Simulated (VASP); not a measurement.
Crystal: Ti3Sn.

```
Ti Sn
1.0
     2.86638   -5.24855    0.00000
     2.86638    5.24855    0.00000
     0.00000    0.00000    4.74144
Ti Sn
6 2
Direct
  0.17907 0.82093 0.75000
  0.82093 0.17907 0.25000
  0.16799 0.31440 0.75000
  0.31440 0.16799 0.25000
  0.83201 0.68560 0.25000
  0.68560 0.83201 0.75000
  0.66730 0.33270 0.75000
  0.33270 0.66730 0.25000
```

Measurements of this composition are mostly on another form, of space group No. 194.

```yaml
Program: VASP 6.6.1
Task: relaxation of cell and atoms
Functional: PBEsol
Potentials_or_basis: VASP PAW PBE potentials, release 64 (Ti_sv, Sn_d)
Cutoff: 600 eV
k_mesh: 8 × 8 × 8
Occupations: methfessel-paxton, width 0.1 eV
Spin: no spin polarisation
```

At the start: pressure -3.5 GPa; volume 17.83 Å³/atom.

Question: How do energy, volume and symmetry change on relaxing?

Answer: Over 8 steps the energy falls by 5.9 meV/atom and the volume is 17.33 Å³/atom (-2.8 %); space group Cmcm (No. 63, to 0.05 Å).

The path:
| step | energy change (eV) | largest force (eV/Å) | pressure (GPa) | volume (Å³) |
| --- | --- | --- | --- | --- |
| 1 | 0.0000 | 0.0881 | -3.49 | 142.66 |
| 2 | -0.0038 | 0.0344 | 3.70 | 134.78 |
| 3 | -0.0462 | 0.0617 | -0.01 | 138.57 |
| 4 | -0.0462 | 0.0614 | 0.06 | 138.49 |
| 5 | -0.0466 | 0.0415 | 0.07 | 138.50 |
| 6 | -0.0468 | 0.0114 | 0.06 | 138.51 |
| 7 | -0.0468 | 0.0088 | -0.09 | 138.68 |
| 8 | -0.0469 | 0.0098 | -0.04 | 138.62 |

Final structure:
```
Ti Sn
1.0
     2.84314   -5.19828    0.00000
     2.84314    5.19828    0.00000
     0.00000    0.00000    4.68968
Ti Sn
6 2
Cartesian
  2.8431 3.3467 3.5173
  2.8431 -3.3467 1.1724
  1.3689 0.7594 3.5173
  1.3689 -0.7594 1.1724
  4.3174 -0.7594 1.1724
  4.3174 0.7594 3.5173
  2.8431 -1.7386 3.5173
  2.8431 1.7386 1.1724
```

Caveat: the PAW data sets were made with another functional, which shifts forces and pressure a little.

Time and hardware: the PBEsol cell relaxation behind this (8 atoms in its input) took 40 min (wall time) on 4 MPI ranks of AMD EPYC 7R13 (Zen 3). Command: `mpirun -np 4 vasp_std > vasp.out`. The host was shared with other jobs, which can slow a run.
